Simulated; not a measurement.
Phonon-limited resistivity of PdAu (computed with an electronic-structure code)

Space group R-3m (No. 166), 2 atoms in the cell of the first input below: a = 4.858 Å, b = 4.858 Å, c = 4.858 Å, α = 33.72°, β = 33.72°, γ = 33.72°.

The structure comes from the Materials Project database of computed cells (whether it is a measured phase wasn't checked), relaxed without spin–orbit coupling to zero pressure (pressure 0.0 GPa with this functional, without spin–orbit coupling). Functional: PBEsol.

Input:

```yaml
crystal:
  lattice:
    - [1.4089351094, 0.8134490647, 4.5774992278]
    - [-1.4089351094, 0.8134490647, 4.5774992278]
    - [0.0, -1.6268981293, 4.5774992278]
  atoms:
    - { symbol: Au, position: [0.0, 0.0, 0.0] }
    - { symbol: Pd, position: [0.5, 0.5, 0.5] }
basis:
  ecutwfc: 420
  ecutrho_ratio: 4
kpoints:
  mp_grid: { grid: [14, 14, 14] }
hamiltonian:
  xc: pbesol
scf:
  occupations: { method: methfessel_paxton, width: 0.2 }
output: {}
phonons:
  supercell: [2, 2, 2]
  qpath:
    path:
      - [[0.0, 0.0, 0.0], [0.5, 0.5, 0.5], [0.81228039, 0.18771961, 0.5]]
      - [[0.5, -0.18771961, 0.18771961], [0.5, 0.0, 0.0], [0.0, 0.0, 0.0], [0.34385981, -0.34385981, 0.0]]
      - [[0.65614019, 0.0, 0.34385981], [0.5, 0.0, 0.5], [0.0, 0.0, 0.0]]
    npoints: 6
  electrical_resistivity: { mesh: [28, 28, 28], temperatures: [50, 100, 200, 300, 500] }
  superconductivity: { mesh: [28, 28, 28], eliashberg_equations: false }
```

```bash
dft run input.yaml --threads 8 --pin off --max-ram 15360MiB --backend cpu --events-out ev --progress --plain --runs-dir out
```

Time: 8.8 min on 8 threads of Arm Neoverse V2, on a shared host, peak memory 10 GiB.

λ_tr,xx from the finest mesh down: 0.176, 0.157, 0.154. The next coarser mesh moves the resistivity at 300 K by 10 % along the axis that moves most.

The run gives λ_tr,xx = 0.176 and a Drude plasma energy ħω_p,xx = 6.25 eV.

Q: Estimate the resistivity along x at 300 K from the high-temperature formula.

A: ħ/τ = 2π λ_tr k_B T = 0.0286 eV and ρ = 1/(ε0 ω_p² τ) = 5.44 μΩ cm. The Boltzmann solution gives 4.43 μΩ cm, so the estimate is 23 % high; λ_tr itself still moves by 11 % between the two finest meshes.

```json
{"T (K)": "50", "ρ_xx (μΩ cm)": "0.28", "ρ_zz (μΩ cm)": "0.20", "formula, xx": "0.91", "R_H, field along x (10⁻¹¹ m³/C)": "-15.4", "R_H, field along z (10⁻¹¹ m³/C)": "-26.7"}
{"T (K)": "100", "ρ_xx (μΩ cm)": "1.16", "ρ_zz (μΩ cm)": "0.84", "formula, xx": "1.81", "R_H, field along x (10⁻¹¹ m³/C)": "-12.9", "R_H, field along z (10⁻¹¹ m³/C)": "-26.3"}
{"T (K)": "200", "ρ_xx (μΩ cm)": "2.86", "ρ_zz (μΩ cm)": "2.10", "formula, xx": "3.63", "R_H, field along x (10⁻¹¹ m³/C)": "-12", "R_H, field along z (10⁻¹¹ m³/C)": "-25.8"}
{"T (K)": "300", "ρ_xx (μΩ cm)": "4.43", "ρ_zz (μΩ cm)": "3.29", "formula, xx": "5.44", "R_H, field along x (10⁻¹¹ m³/C)": "-12", "R_H, field along z (10⁻¹¹ m³/C)": "-25.7"}
{"T (K)": "500", "ρ_xx (μΩ cm)": "7.19", "ρ_zz (μΩ cm)": "5.51", "formula, xx": "9.07", "R_H, field along x (10⁻¹¹ m³/C)": "-13", "R_H, field along z (10⁻¹¹ m³/C)": "-26.2"}
```

R_H depends on the direction of the field. At 300 K the next coarser mesh moves R_H by up to 12 %.

At 50 K the solution is 0.31 times the linear formula, and at 500 K 0.79 times. The formula is meant for temperatures above the phonon energies and for bands that vary little within k_B T.

Caveats: no spin-orbit coupling, which matters for these elements; not converged in the fine mesh; small supercell, couplings not converged in it.

The resistivity is lower along z, the stacking direction of the alternating Au and Pd layers, than along x at every temperature, so the layering doesn't make this metal a poor conductor across the planes. Whether faster carriers or weaker scattering along z is responsible can't be decided from the values given. The steep fall on cooling reflects the freezing out of phonons, with the remaining long-wavelength ones deflecting electrons only through small angles.

Freezing out doesn't explain why the solution along x remains below the linear formula at 300 and 500 K, where the phonons of such heavy atoms should be nearly classical. The remaining gap probably comes from scattering that varies over the Fermi surface, and from bands that change within the thermal window. The negative Hall coefficients indicate a predominantly electron-like response, but their dependence on field direction rules out a simple carrier count. In the usual disordered Pd–Au alloys, chemical disorder adds a large residual resistivity that is absent from this ordered crystal.
